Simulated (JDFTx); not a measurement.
TlI under changes of volume

One of the cells (36.991 Å³/atom); the others are scaled copies at fixed shape and fractional positions:

```xyz
2
Lattice="4.1980 0.0000 0.0000 0.0000 4.1980 0.0000 0.0000 0.0000 4.1980" Properties=species:S:1:pos:R:3 pbc="T T T"
Tl    0.0000    0.0000    0.0000
I     2.0990    2.0990    2.0990
```

* Program: JDFTx 1.7.0 (patched build)
* Functional: LDA
* Potentials or basis: PseudoDojo-SR-LDA-0.4.1-standard with smoothed tails
* Cutoff: 952 eV
* Density cutoff: 7619 eV
* k mesh: 6 × 6 × 6
* Occupations: fermi-dirac, width 0.05 eV
* Spin: no spin polarisation

```csv
volume (Å³/atom),energy over the lowest point (meV/atom),pressure (GPa),gap on the mesh (eV)
34.772,0.00,-0.9,1.25
35.511,5.29,-1.4,1.33
36.251,12.60,-1.8,1.40
36.991,21.66,-2.1,1.47
37.731,32.24,-2.4,1.53
38.471,44.15,-2.7,1.59
39.211,?,?,?
```

Problem. What does the run at 39.211 Å³/atom give?

Solution. Energy over the lowest point 57.20 meV/atom; pressure -2.9 GPa; gap on the mesh 1.65 eV.

Worked out: A Birch-Murnaghan fit of order 3 (a polynomial in V^(-2/3)) to the other rows has no minimum within the range. It gives 57.20 meV/atom at 39.211 Å³/atom, against the run's 57.20, and -dE/dV = -2.9 GPa, against -2.9. A straight line through the other rows of the gap, of slope 3.35 eV per unit of ln V, extrapolates to 1.66 eV, against the run's 1.65.

Energies are extrapolated to zero smearing.

Caveats: spin-orbit coupling is left out, which as a rule narrows the gap of such compounds by several tenths of an eV.

A mesh can miss the band edges.

Cost: 7 timed runs behind this (LDA equation of state; inputs of 2 atoms) took 20 to 22 s of wall time each (median 21 s), on 2 threads of Intel Xeon 6975P-C (Granite Rapids). Launch command: `jdftx -c 2 -i TlI.in -o TlI.out`. The hosts were shared with other jobs, which can slow a run.
